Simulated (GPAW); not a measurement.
Wanted: an ASE script for a GPAW 26.7.0 run.

| Property | Result |
| --- | --- |
| Task | relaxation of cell and atoms |
| Functional | PBEsol |
| Potentials or basis | PAW data sets generated in the run's folder for this functional |
| Cutoff | 600 eV |
| Basis | pw |
| k mesh | 5 × 5 × 6 |
| Occupations | fermi-dirac, width 0.05 eV |
| Spin | no spin polarisation |
| Maxiter | 150 |
| Optimizer | BFGS |
| Fmax | 0.02 eV/Å |
| Max steps | 60 |
| Convergence | density=1e-05 forces=0.0001 |

Hf:

```xyz
3
Lattice="4.9623 0.0000 0.0000 -2.4812 4.2975 0.0000 0.0000 0.0000 3.0862" Properties=species:S:1:pos:R:3 pbc="T T T"
Hf    0.0000    0.0000    0.0000
Hf    0.0000    2.8650    1.5431
Hf    2.4812    1.4325    1.5431
```

This isn't the form of Hf at room conditions, which is hcp.

These files were run (other wordings do the same):

run.py

```python
from ase import Atoms
from ase.filters import FrechetCellFilter
from ase.io import write
from ase.optimize import BFGS
from gpaw import GPAW, PW, setup_paths

setup_paths.insert(0, '.')

atoms = Atoms(['Hf', 'Hf', 'Hf'],
              cell=[[4.962329544, 0.0, 0.0],
                    [-2.481164772, 4.297503447, 0.0],
                    [0.0, 0.0, 3.08623225]],
              scaled_positions=[[0.0, 0.0, 0.0],
                                [0.3333333333, 0.6666666667, 0.5],
                                [0.6666666667, 0.3333333333, 0.5]],
              pbc=True)

calc = GPAW(mode=PW(600),
            xc='PBEsol',
            kpts={'size': (5, 5, 6), 'gamma': True},
            occupations={'name': 'fermi-dirac', 'width': 0.05},
            nbands=34,
            convergence={'density': 1e-05, 'forces': 0.0001},
            maxiter=150,
            txt='gpaw.txt')
atoms.calc = calc
opt = BFGS(FrechetCellFilter(atoms), trajectory='relax.traj', logfile='-')
done = opt.run(fmax=0.02, steps=60)
calc.write('gs.gpw')
write('result.traj', atoms)
print('Converged:', done)
print('Cell:', atoms.cell.cellpar().round(4))
print('Volume:', round(atoms.get_volume(), 4))
print(atoms.get_scaled_positions().round(5))
```

Potentials or basis: PAW data sets generated in the run's folder for this functional, pw.

Command:

```console
$ gpaw-setup -f PBEsol Hf
$ OMP_NUM_THREADS=1 python run.py
```

It gave:

- Relaxed volume: 21.46 Å³/atom
- Relaxed cell: a = 4.925 Å, b = 4.925 Å, c = 3.065 Å, α = 90.00°, β = 90.00°, γ = 120.00°
- Space group after relaxing (to 0.05 Å): P6/mmm (No. 191)
- Energy gained by relaxing: 3.7 meV/atom
- Ionic steps: 3
- Pressure after relaxing: 0.0 GPa
- Band gap on the k mesh: none (metal or under the smearing width)

Caveat: the real-space grid changes only in steps as the cell moves.

It took 93 s on 1 thread of Arm Neoverse V1, on a shared host, peak memory 0.22 GiB.
